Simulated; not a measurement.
## PtSe2 (Sudovikovite): equation of state with r2SCAN

PtSe2 (Sudovikovite):

```
Pt Se
1.0
     3.72400    0.00000    0.00000
    -1.86200    3.22508    0.00000
     0.00000    0.00000    5.06200
Pt Se
1 2
Cartesian
  0.0000 0.0000 0.0000
  1.8620 1.0750 3.7965
  0.0000 2.1501 1.2655
```

```
Program             : unnamed code
Task                : equation of state
Functional          : r2SCAN
Potentials or basis : all-electron LAPW, scalar-relativistic
Basis error allowed : 0.002 eV/atom
k mesh              : 8 × 8 × 5
Occupations         : fermi-dirac, width 0.05 eV
Spin                : no spin polarisation
```

The equilibrium volume is 21.02 Å³/atom and the bulk modulus at fixed shape and positions is 122 GPa. The pressure derivative of the bulk modulus is 4.9.

Energy against volume, from the lowest point:
```tsv
volume (Å³/atom)	energy (meV/atom)
19.049	85.88
19.455	52.05
19.860	27.50
20.265	11.20
20.671	2.30
21.076	0.00
21.481	3.58
```

All runs of the series together: 2.7 min on 2 threads of Intel(R) Xeon(R) Platinum 8259CL CPU @ 2.50GHz (Skylake/Cascade Lake) (shared host).

Caveat: the cell was scaled at fixed shape and fractional positions, which overstates the stiffness of a crystal with free parameters, most of all of layers and chains. The run has no spin-orbit coupling, so splittings on Pt are missing.
